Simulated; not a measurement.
A run of the program is set up as follows.

The input input.yaml:

```yaml
crystal:
  lattice:
    - [2.877, 0.0, 0.0]
    - [0.0, 2.877, 0.0]
    - [0.0, 0.0, 3.585]
  atoms:
    - { symbol: Pd, position: [0.5, 0.5, 0.5] }
    - { symbol: Mn, position: [0.0, 0.0, 0.0], spin: 4.0 }
hamiltonian:
  xc: lda
  pseudopotentials: { kind: paw }
magnetization:
  spin_polarized: true
kpoints:
  mp_grid: { grid: [9, 9, 8] }
  band_path:
    path:
      - [[0.0, 0.0, 0.0], [0.0, 0.5, 0.0], [0.5, 0.5, 0.0], [0.0, 0.0, 0.0], [0.0, 0.0, 0.5], [0.0, 0.5, 0.5], [0.5, 0.5, 0.5], [0.0, 0.0, 0.5]]
      - [[0.0, 0.5, 0.0], [0.0, 0.5, 0.5]]
      - [[0.5, 0.5, 0.0], [0.5, 0.5, 0.5]]
    npoints: 14
scf:
  occupations: { method: fermi_dirac, width: 0.05 }
  n_extra_bands: 6
output:
  forces: true
  stress: true
  eigenvalues: true
  fatbands: false
```

Potentials or basis: built-in PAW.

Launch:

```console
$ dft run input.yaml --threads 2 --pin off --max-ram 5632MiB --backend cpu --events-out ev --progress --plain --runs-dir out
```

Question: What does it give for the band gap on the k mesh?

Answer: None (metal or under the smearing width).

Question: What does it give for the absolute moment?

Answer: 4.38 μB per cell.

Question: Predict the net moment.

Answer: 4.34 μB per cell.

Stress tensor (GPa, compression positive):
```
 -8.83   0.00   0.00
  0.00  -8.83   0.00
  0.00   0.00 -13.17
```

Caveat: the PAW data sets come from PBE, with cores solved anew for the run's functional, which leaves a small shift of forces and pressure.

Run time: the LDA band structure behind this (2 atoms in its input) took 4.5 s of wall time on 2 threads of Intel Xeon Platinum 8488C (Sapphire Rapids), with a peak memory of 0.45 GiB. The host was shared, and the program was a development build.
